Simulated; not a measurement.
GaNi, one cell by several methods

```xyz
2
Lattice="2.8860 0.0000 0.0000 0.0000 2.8860 0.0000 0.0000 0.0000 2.8860" Properties=species:S:1:pos:R:3 pbc="T T T"
Ga    0.0000    0.0000    0.0000
Ni    1.4430    1.4430    1.4430
```

Atom numbers follow the list: Ga1, Ni2.

Conventional cell: a = 2.886 Å, b = 2.886 Å, c = 2.886 Å, α = 90.00°, β = 90.00°, γ = 90.00°. Around Ga (atom 1) lie 8 Ni at 2.50 Å. Ni (atom 2) has 8 Ga at 2.50 Å as nearest neighbours.

The geometry is COD entry 1523760, unchecked; take it as a test cell.

Levels of theory: DFT, r2SCAN, PAW with the program's default frozen-core files, scalar-relativistic; DFT, r2SCAN, all-electron LAPW, scalar-relativistic.

For PAW: a Γ-centred 11×11×11 k mesh, Fermi–Dirac smearing of 0.05 eV, cutoff 500 eV, spin-polarised from start moments Ni2 1.5 μB (the moments died away, and the run ended non-magnetic); the PAW files were made with PBE, and the program remakes their frozen cores for this functional. LAPW targets a basis error of 1 meV/atom. The runs share mesh, smearing and spin set-up. Plane-wave (PAW) pressures include the program's estimate of the Pulay term.

Stress and pressure are positive in compression.

Levels count from the Fermi level.

```
                      quantity     PAW    LAPW
                pressure (GPa)   -1.48   -1.56
highest filled level at X (eV)  -0.621  -0.620
  lowest empty level at X (eV)  10.789  10.799
highest filled level at M (eV)  -0.963  -0.961
  lowest empty level at M (eV)   1.653   1.658
highest filled level at R (eV)  -0.932  -0.931
  lowest empty level at R (eV)   0.952   0.966
```

PAW's pressure differs from the LAPW value by +0.08 GPa.

Timing: of two timed runs behind this (inputs of 2 atoms), the shorter needed 27 s of wall time and the longer 71 s, on one thread (processor not recorded). The program was a development build.
